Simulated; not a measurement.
**How far is PAW off for AgI?**

```
Ag I
1.0
     0.00000    3.03350    3.03350
     3.03350    0.00000    3.03350
     3.03350    3.03350    0.00000
Ag I
1 1
Direct
  0.00000 0.00000 0.00000
  0.50000 0.50000 0.50000
```

Atoms are numbered in the order listed.

The cell is COD entry 1509386, as deposited and not checked against the literature; nothing was relaxed.

Spin–orbit coupling is left out, though it moves levels of the heavy atoms by tenths of an eV or more.

All numbers are computed: DFT, PBE, PAW with the program's default frozen-core files, scalar-relativistic; DFT, PBE, all-electron LAPW, scalar-relativistic.

For PAW: a Γ-centred 8×8×8 k mesh, Fermi–Dirac smearing of 0.02 eV, cutoff 420 eV, no spin polarisation. LAPW targets a basis error of 0.25 meV/atom. The runs share mesh, smearing and spin set-up. Plane-wave (PAW) pressures include the program's estimate of the Pulay term.

Stress and pressure are positive in compression.

Levels count from the top of the valence band.

PAW results:

```csv
quantity,PAW
pressure (GPa),1.75
band gap (eV),0.603
highest filled level at X (eV),-2.548
lowest empty level at X (eV),0.603
highest filled level at Γ (eV),-1.409
lowest empty level at Γ (eV),1.037
highest filled level at U (eV),-1.357
lowest empty level at U (eV),2.062
```

(1) What does all-electron LAPW give for the same quantities?

Answers

(1) 
```json
{"quantity": "pressure (GPa)", "LAPW": "1.76"}
{"quantity": "band gap (eV)", "LAPW": "0.604"}
{"quantity": "highest filled level at X (eV)", "LAPW": "-2.547"}
{"quantity": "lowest empty level at X (eV)", "LAPW": "0.604"}
{"quantity": "highest filled level at Γ (eV)", "LAPW": "-1.409"}
{"quantity": "lowest empty level at Γ (eV)", "LAPW": "1.037"}
{"quantity": "highest filled level at U (eV)", "LAPW": "-1.357"}
{"quantity": "lowest empty level at U (eV)", "LAPW": "2.063"}
```

Of two timed runs behind this (inputs of 2 atoms), the shorter took 12 s of wall time and the longer 18 s, on one thread (processor not recorded). The program was a development build.
